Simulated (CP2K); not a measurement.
# NbRu3 under changes of volume

One of the cells (15.028 Å³/atom); the others are scaled copies at fixed shape and fractional positions:

```
Ru Nb
1.0
     2.77506    0.00000    0.00000
    -1.38753    2.40327    0.00000
     0.00000    0.00000    9.01327
Ru Nb
3 1
Direct
  0.33333 0.66667 0.23509
  0.33333 0.66667 0.76491
  0.00000 0.00000 0.00000
  0.00000 0.00000 0.50000
```

The cell comes from a database or a generator and needn't be the stable form of this composition.

* Program: CP2K 2026.2
* Functional: PBEsol
* Potentials or basis: POTENTIAL_UZH Ru GTH-PBE-q16, Nb GTH-PBE-q13; TZVP-MOLOPT-PBE-GTH basis
* Density cutoff: 6123 eV
* k mesh: 11 × 11 × 3
* Occupations: fermi-dirac, width 0.05 eV
* Spin: no spin polarisation

```csv
volume (Å³/atom),energy over the lowest point (meV/atom),pressure (GPa),largest force (eV/Å)
14.126,8.25,7.8,0.001
14.427,0.00,1.2,0.098
14.727,3.36,-4.6,0.183
15.028,?,?,?
15.328,39.92,-14.4,0.327
15.629,70.94,-18.5,0.387
15.930,109.19,-22.1,0.439
```

Problem. What does the run at 15.028 Å³/atom give?

Solution. Energy over the lowest point 17.05 meV/atom; pressure -9.8 GPa; largest force 0.260 eV/Å.

Worked out: A Birch-Murnaghan fit of order 3 (a polynomial in V^(-2/3)) to the other rows has its minimum at 14.48 Å³/atom with B0 = V·E''(V) = 292 GPa and B' = 4.8 at fixed shape and positions, which overstates the stiffness. It gives 17.10 meV/atom at 15.028 Å³/atom, against the run's 17.05, and -dE/dV = -9.8 GPa, against -9.8.

Energies are extrapolated to zero smearing.

Caveats: the potentials were made for another functional, which shifts forces and pressure; the basis of atomic orbitals isn't converged, which shifts pressures, moduli and gaps.

Cost: 7 timed runs behind this (PBEsol single point; inputs of 4 atoms) took 69 to 95 s of wall time each (median 79 s), on 3 MPI ranks of Arm Neoverse V1. Launch command: `OMP_NUM_THREADS=1 mpirun -n 3 cp2k.psmp -i nbru3_eos.inp -o nbru3_eos.out`. The hosts were shared with other jobs, which can slow a run.
